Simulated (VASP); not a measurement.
Crystal: Ti2O.

```
Ti O
1.0
     2.91940    0.00000    0.00000
    -1.45970    2.52827    0.00000
     0.00000    0.00000    4.71300
Ti O
2 1
Direct
  0.33333 0.66667 0.72126
  0.66667 0.33333 0.27874
  0.00000 0.00000 0.00000
```

Program: VASP 6.6.1. Alike in all runs: task band structure; no spin polarisation; cell as given; k mesh 10 × 10 × 6; cutoff (eV) 520; smearing fermi-dirac 0.05 eV.

Q: Order these runs on this cell by their pressure, lowest first.
A. level BLYP; potentials or basis VASP PAW PBE potentials, release 64 (Ti_sv, O); further INCAR settings ALGO = Fast; EDIFF = 1e-06
B. level LDA; potentials or basis VASP PAW LDA potentials, release 64 (Ti_sv, O); further INCAR settings ALGO = Fast; EDIFF = 1e-06
C. level revPBE; potentials or basis VASP PAW PBE potentials, release 64 (Ti_sv, O); further INCAR settings ALGO = Fast; EDIFF = 1e-06
D. level AM05; potentials or basis VASP PAW PBE potentials, release 64 (Ti_sv, O); further INCAR settings ALGO = Fast; EDIFF = 1e-06
E. level TPSS; potentials or basis VASP PAW PBE potentials, release 64 (Ti_sv, O); further INCAR settings ALGO = Normal; EDIFF = 1e-06

A: B (-1.2 GPa), D (4.6 GPa), E (9.2 GPa), C (15.6 GPa), A (18.5 GPa).

Caveats: the PAW data sets were made with another functional, which shifts forces and pressure a little (some runs).

Runs at the PBE level aren't shown here.

Wall-clock times with 3 atoms in the input: LDA band structure, 81 s; revPBE band structure, 1.7 min; AM05 band structure, 1.9 min; BLYP band structure, 2.4 min; TPSS band structure, 3.6 min. They ran on one MPI rank of Intel Xeon 6975P-C (Granite Rapids). Launch command: `mpirun -np 1 vasp_std > vasp.out`. The times give a sense of scale, and aren't a controlled comparison. The hosts were shared, so the times are rough.
